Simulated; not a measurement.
# TaS2 (P6_3/mmc): relaxation of cell and atoms with BLYP+D3(BJ)

Aim: the relaxation of cell and atoms of TaS2 with BLYP+D3(BJ).

Everything below comes from runs of the program. Logs are shortened: lines on timing, memory, paths and dates and some standing lists are left out, and cuts for length are marked.

### 1 The structure

It takes space group P6_3/mmc (No. 194, hexagonal). Conventional cell: a = 3.339 Å, b = 3.339 Å, c = 12.551 Å, α = 90.00°, β = 90.00°, γ = 120.00°. Around Ta (site symmetry -6m2) lie 6 S at 2.47 Å. S (site symmetry 3m) has 3 Ta at 2.47 Å as nearest neighbours.

The cell is a database's computed one.

### 2 Relaxation of cell and atoms, BLYP+D3(BJ)

input.yaml reads:

```yaml
crystal:
  lattice:
    - [3.3385202152, 0.0, 0.0]
    - [-1.6692601076, 2.8912433174, 0.0]
    - [0.0, 0.0, 12.55107349]
  atoms:
    - { symbol: Ta, position: [0.0, 0.0, 0.75] }
    - { symbol: Ta, position: [0.0, 0.0, 0.25] }
    - { symbol: S, position: [0.3333333333, 0.6666666667, 0.37346722] }
    - { symbol: S, position: [0.6666666667, 0.3333333333, 0.87346722] }
    - { symbol: S, position: [0.6666666667, 0.3333333333, 0.62653278] }
    - { symbol: S, position: [0.3333333333, 0.6666666667, 0.12653278] }
hamiltonian:
  xc: blyp
  pseudopotentials: { kind: paw }
  dispersion: d3bj
kpoints:
  mp_grid: { grid: [9, 9, 3] }
scf:
  occupations: { method: fermi_dirac, width: 0.05 }
output:
  forces: true
  stress: true
relax:
  f_tol: 0.01
  max_steps: 40
  cell: { stress_tol: 0.05 }
```

Potentials or basis: built-in PAW.

On the command line:

```
dft run input.yaml --threads 2 --pin off --max-ram 5120MiB --backend cpu --events-out ev --progress --plain --runs-dir out
```

The log of the run:

```text
Warning: RAYON_NUM_THREADS=2 ignored (pool sized by the plan → 2); use --threads N
Engine: dft, aarch64-unknown-linux-gnu
Pseudopotentials: kind: paw
Pseudopotential: Ta, paw, valence charge 13, recommended cutoff 420 eV (normal), Ta.paw
Pseudopotential: S, paw, valence charge 6, recommended cutoff 420 eV (normal), S.paw
Functional definition: BLYP
  parameter beta = 0.0042
  parameter a = 0.04918
  parameter b = 0.132
  parameter c = 0.2533
  parameter d = 0.349
  exchange = b88_x(beta = beta)
  correlation = lyp_c(a = a, b = b, c = c, d = d)
Crystal: 6 atoms, lattice volume = 121.149 Å³
Basis set: ecut = 420 eV, 2393 PW (Γ), exchange–correlation on 48×48×180 points (8 copies of the dense FFT grid, shifted against one another)
Bands: 31, of which v1, the nominal top of the filled ones, is band 25 counted from 1 (24 counted from 0)
Symmetry: 24 space group operations
Space group: P63/mmc (ITA 194), of the structure as read, at distance tolerance 4.9e-5 Å
k-points: 24 of 243
Non-local potential: Ta, projectors of the file, l = 0: 3, l = 1: 2, l = 2: 2, l = 3: 1
Non-local potential: S, projectors of the file, l = 0: 2, l = 1: 2, l = 2: 2
PAW form: soft (Blöchl's): semilocal exchange-correlation on the pseudo side does not see the compensation charge
PAW frozen core: Ta, regenerated for the run's functional, and the local potential with it (the file was generated under x = pbe(κ = 0.804, μ = 0.2195149727645171), c = pbe(β = 0.06672455060314922))
PAW frozen core: S, regenerated for the run's functional, and the local potential with it (the file was generated under x = pbe(κ = 0.804, μ = 0.2195149727645171), c = pbe(β = 0.06672455060314922))
PAW one-centre angular grid: Ta, 590 points (default); XC on 64 Gauss nodes
PAW one-centre angular grid: S, 110 points (default); XC on 64 Gauss nodes
Initial density: superposition of atomic densities (neutral atoms: chi_scale 0, normalization atom), corrected by the library's trained network
Initial wavefunctions: pseudopotential atomic-orbital guess
Functional: x = b88, c = lyp
SCF iter   1: F=—  HF=-23550.131737 eV  |F-HF|=—  |Δ(HF+E_count)|=         —  Δρ=1.01e-2  dr2=1.83e-1  ethr=1.77e-3  ⟨swp⟩=6.0  Hψ=3368  notcnv=0  defer=2
preconditioner: auto → LDOS  [metal: Δε(μ)=0.102 eV  Ē_g=8.196 eV  σ=0.050 eV  W_gap=0.42  n_scr=26 (ndim 8)  ℏωp=19.7 eV  f_vac=0.022  D(μ)=4.47/eV (n_scr^D=40)  β→1.0]
SCF iter   2: F=—  HF=-23550.099461 eV  |F-HF|=—  |Δ(HF+E_count)|=   3.23e-2  Δρ=4.80e-3  dr2=2.90e-2  ethr=3.66e-4  ⟨swp⟩=2.1  Hψ=1462  notcnv=0  defer=23
SCF iter   3: F=—  HF=-23550.092913 eV  |F-HF|=—  |Δ(HF+E_count)|=   6.55e-3  Δρ=9.64e-4  dr2=1.30e-3  ethr=5.81e-5  ⟨swp⟩=2.0  Hψ=1131  notcnv=0  defer=23
SCF iter   4: F=—  HF=-23550.093633 eV  |F-HF|=—  |Δ(HF+E_count)|=   7.20e-4  Δρ=4.37e-4  dr2=4.53e-4  ethr=2.60e-6  ⟨swp⟩=2.0  Hψ=1128  notcnv=0  defer=23
SCF iter   5: F=—  HF=-23550.093725 eV  |F-HF|=—  |Δ(HF+E_count)|=   9.17e-5  Δρ=1.45e-4  dr2=1.83e-5  ethr=9.05e-7  ⟨swp⟩=2.0  Hψ=1031  notcnv=0  defer=23
[... 62 lines left out ...]
SCF iter   2: F=—  HF=-23550.341160 eV  |F-HF|=—  |Δ(HF+E_count)|=   1.56e-4  Δρ=3.34e-5  dr2=1.21e-7  ethr=8.48e-10  ⟨swp⟩=2.0  Hψ=1129  notcnv=0
SCF iter   3: F=—  HF=-23550.341161 eV  |F-HF|=—  |Δ(HF+E_count)|=   5.49e-7  Δρ=8.92e-7  dr2=7.61e-10  ethr=2.42e-10  ⟨swp⟩=2.5  Hψ=1289  notcnv=0
SCF iter   4: F=—  HF=-23550.341161 eV  |F-HF|=—  |Δ(HF+E_count)|=  2.95e-10  Δρ=3.98e-7  dr2=1.52e-10  ethr=1.52e-12  ⟨swp⟩=2.3  Hψ=1084  notcnv=0
iter 5 did not close the SCF: its close was put off for the readings that it lacked (scf_convergence_deferred on its scf_iter line)
SCF iter   5: F=-23550.341161 eV  HF=-23550.341161 eV  |F-HF|=0.00e0  |Δ(HF+E_count)|=  1.13e-10  Δρ=1.00e-7  dr2=1.39e-11  ethr=1.00e-12  ⟨swp⟩=1.0  Hψ=744  notcnv=0
SCF iter   6: F=-23550.341161 eV  HF=-23550.341161 eV  |F-HF|=7.28e-12  |Δ(HF+E_count)|=  7.28e-12  Δρ=2.68e-8  dr2=1.08e-12  ethr=1.00e-12  ⟨swp⟩=3.0  Hψ=2247  notcnv=0
SCF 6 converged in 6 iterations: F = -23550.341161 eV  dr2 = 1.08e-12
relax step   6: F+E_penalty+E_count = -23550.34116070 eV  Δ(F+E_penalty+E_count) = +8.922e-4 eV  max|allowed force component| = 1.846e-3 eV/Å  Δτ_max = 0.0000 Å  P = +0.005 GPa  Ω = 109.196 Å³  stress off target by 7.58e-3 GPa  SCF on the basis re-selected at this cell (its energy is not comparable with the rows above)  (6 SCF iters)
basis re-selected at this cell: Δ(F+E_penalty+E_count) = +8.922e-4 eV, ΔP = -0.007 GPa vs the last step (what re-selecting the basis moved, of the pressure what is left beyond the Pulay correction that the steps carried, after the strain that the cell walked since its last selection, with what the two solves' SCF thresholds leave and, on support functions, any second-order correction that the steps lacked; it is no measure of the basis error at this ecutwfc). The dense FFT grid was sized anew with the basis: this SCF ran on 24×24×80 points, the steps before it on 24×24×90, so part of this shift can come from that change (see relax.cell in the input reference). This SCF's stress stands 7.58e-3 GPa from its target on what of the cell is left free (relax.cell.stress_tol is 5.00e-2 GPa) and its largest allowed force component is 1.85e-3 eV/Å (relax.f_tol is 1.00e-2 eV/Å): within both
SCF converged after 6 iterations
Free energy (F): -23550.341161 eV
Harris-Foulkes:  -23550.341161 eV  (|F-HF|=7.28e-12)
Internal energy: -23550.305344 eV  (E = F + TS)
E sigma→0 (E₀):  -23550.323253 eV
Entropy (-TS):   -0.035816 eV (-5.969 meV/atom)
Fermi energy:    11.116441 eV
--- Per-component energies (eV) ---
  E_band       = -310.743598
  E_kinetic    = 1168.989923
  E_local      = -2478.179075  (includes V_loc(G=0)·N_el)
  E_nonlocal   = 145.362891
  E_hartree    = 922.846326
  E_xc         = -817.967293
  E_vxc        = -745.434347  (∫ρ·V_xc dr)
  E_paw        = -19272.028468  (= ΣΔE_a)
  E_vpaw       = -247.175975  (= ΣTr[D̂ρ^β])
  E_aug_tail   = 0.000358  (compensation charges beyond the density's cutoff)
  E_ewald      = -3214.013804
  E_disp       = -5.856700  (pairwise vdW)
  E_core_change = 0.540497  (= ΣΔE_core)
  E_smearing   = -0.035816  (= −TS)
  E_closure    = 0.000000  (closes the sum)
  Σ components = -23550.341161   (vs F -23550.341161, Δ=0.00e0)
--- Forces (eV/Å), atoms counted from 1 ---
  atom   1  Ta     0.00000000     0.00000000     0.00000000
  atom   2  Ta     0.00000000    -0.00000000     0.00000000
  atom   3  S     -0.00000000    -0.00000000     0.00184630
  atom   4  S     -0.00000000     0.00000000     0.00184630
  atom   5  S      0.00000000     0.00000000    -0.00184630
  atom   6  S      0.00000000    -0.00000000    -0.00184630
  max |Σ_I F_I| component: 1.39e-17 eV/Å
--- Stress (GPa, compression-positive) ---
        0.007583      -0.000000       0.000000
       -0.000000       0.007583       0.000000
        0.000000       0.000000      -0.001438
  P = ⅓ Tr σ = 0.0046 GPa (0.046 kbar)
--- Relaxed structure (5 steps of the walk, 5 accepted, 1 SCFs on fresh bases) ---
  F+E_penalty+E_count = -23550.34116070 eV   max|allowed force component| = 1.846e-3 eV/Å   (the final SCF, on the basis selected at the relaxed cell)
  cell:  # Å, volume = 109.1956 Å³
    - [3.322424196385667, 0.0, 0.0]
    - [-1.6612120981928336, 2.877303756218086, 0.0]
    - [0.0, 0.0, 11.422586328927228]
  atoms:
    - { symbol: Ta, position: [-2.1438267329421304e-33, -1.826293172585664e-33, 0.75] }
    - { symbol: Ta, position: [8.393888384355072e-34, 1.3711076402086897e-33, 0.25] }
    - { symbol: S, position: [0.33333333333333337, 0.6666666666666667, 0.38701857003618495] }
    - { symbol: S, position: [0.6666666666666666, 0.33333333333333337, 0.8870185700361849] }
    - { symbol: S, position: [0.6666666666666666, 0.33333333333333337, 0.612981429963815] }
    - { symbol: S, position: [0.33333333333333337, 0.6666666666666667, 0.11298142996381512] }
```

It took 13 s on 2 threads of Arm Neoverse V1, shared host; peak memory 0.42 GiB.

What came out:

```yaml
Free_energy: -23550.3412 eV
Relaxed_volume: 18.20 Å³/atom
Relaxed_cell: a = 3.322 Å, b = 3.322 Å, c = 11.423 Å, α = 90.00°, β = 90.00°, γ = 120.00°
Space_group_after_relaxing_to_0.05_Å: P6_3/mmc (No. 194)
Energy_gained_by_relaxing: 41.3 meV/atom
Ionic_steps: 6
Pressure_after_relaxing: 0.0 GPa
```

Step by step:
| step | energy change (eV) | largest force (eV/Å) | volume (Å³) |
| --- | --- | --- | --- |
| 1 | 0.0000 | 0.5362 | 121.15 |
| 2 | -0.1625 | 0.3769 | 111.58 |
| 3 | -0.2383 | 0.2868 | 108.29 |
| 4 | -0.2479 | 0.0329 | 109.60 |
| 5 | -0.2484 | 0.0017 | 109.20 |
| 6 | -0.2475 | 0.0018 | 109.20 |

Final structure:
```
CELL_PARAMETERS angstrom
3.32242 0.00000 0.00000
-1.66121 2.87730 0.00000
0.00000 0.00000 11.42259
ATOMIC_POSITIONS crystal
Ta 0.00000 0.00000 0.75000
Ta 0.00000 0.00000 0.25000
S 0.33333 0.66667 0.38702
S 0.66667 0.33333 0.88702
S 0.66667 0.33333 0.61298
S 0.33333 0.66667 0.11298
```

Caveat: the plane-wave basis is chosen anew once the cell has moved, so the energies of steps on either side of that aren't comparable; the PAW data sets come from PBE, with cores solved anew for the run's functional, which leaves a small shift of forces and pressure.
